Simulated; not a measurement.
**Al2Se3: reading a single point**

```
CELL_PARAMETERS angstrom
5.87252 3.38374 0.00000
5.87252 -3.38374 0.00000
3.80207 0.00000 -6.30278
ATOMIC_POSITIONS crystal
Se 0.75000 0.58340 0.00000
Se 0.58340 0.75000 0.50000
Se 0.08330 0.91670 0.00000
Se 0.91670 0.08330 0.50000
Se 0.41660 0.25000 0.00000
Se 0.25000 0.41660 0.50000
Al 0.45830 0.62490 0.87500
Al 0.62490 0.45830 0.37500
Al 0.12500 0.29160 0.87500
Al 0.29160 0.12500 0.37500
```

Method: r2SCAN, no spin polarisation; PAW, plane waves to 500 eV, 5×5×4 Γ-centred mesh, fermi-dirac occupations (width 0.1 eV), atoms fixed.

- Formation energy: -0.96 eV an atom against the elements' usual phases (free molecules for gases, crystals otherwise, with no correction for O₂ or N₂), so it is bound against them; other compounds may still compete. Relaxing would lower it.
- Stress: The pressure is 1.3 GPa (compression positive), so with the atoms held at these fractions the cell would first expand; the forces are large, so a full relaxation may end otherwise. The principal stresses -0.6, 0.7, 3.6 GPa differ, so its shape would change too.
- Band edges: Within 0.7 eV of the edges, the states project mainly on Se p (93 %) below the gap and on Al p (37 %), Al s (25 %) and Se p (15 %) above it.
- Electronic structure: The gap is 2.00 eV, indirect (the least direct gap found is 2.01 eV).

Origin: a database entry at a rescaled volume. Caveats: atoms or cell far from equilibrium.

The run behind this (10 atoms in its input) needed 69 s of wall time on one thread (processor not recorded). The program was a development build.
